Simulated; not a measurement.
## GaP: one input, then a changed one

The cell is COD entry 9008846, as deposited and not checked against the literature; nothing was relaxed. The listed cell was then made from it by scaling, straining or moving an atom.

First run: DFT, PBE, all-electron LAPW, scalar-relativistic.

Command: `dft run input.yaml --threads 1 --pin off --max-ram 2048MiB --backend cpu --events-out ev --progress --plain --runs-dir out` The run took 44 s on 1 thread of Intel(R) Xeon(R) Platinum 8259CL CPU @ 2.50GHz (Skylake/Cascade Lake) (shared host), peak memory 0.5 GiB.

```yaml
crystal:
  lattice:
    - [0.0, 2.72525, 2.72525]
    - [2.72525, 0.0, 2.72525]
    - [2.72525, 2.72525, 0.0]
  atoms:
    - { symbol: Ga, position: [0.0, 0.0, 0.0] }
    - { symbol: P, position: [0.7627111274, 0.7627111274, 0.7627111274] }
kpoints:
  mp_grid: { grid: [10, 10, 10] }
scf:
  occupations: { method: fermi_dirac, width: 0.05 }
hamiltonian:
  xc: pbe
  pseudopotentials: { kind: all_electron, lapw: { basis_error: 0.0005 } }
output:
  forces: true
  stress: true
  eigenvalues: true
```

Result: converged; pressure 3.08 GPa; largest force 1.482 eV/Å; gap on the k mesh 1.31 eV; 7 SCF iterations.

The input is then changed:

```diff
@@ -11,6 +11,7 @@
 scf:
   occupations: { method: fermi_dirac, width: 0.05 }
+  algorithm: density_mixing
 hamiltonian:
-  xc: pbe
+  xc: lda
   pseudopotentials: { kind: all_electron, lapw: { basis_error: 0.0005 } }
 output:
```

Q: What does the second run give?

A: It converged; pressure -2.14 GPa; largest force 1.422 eV/Å; gap on the k mesh 1.15 eV; 7 SCF iterations.
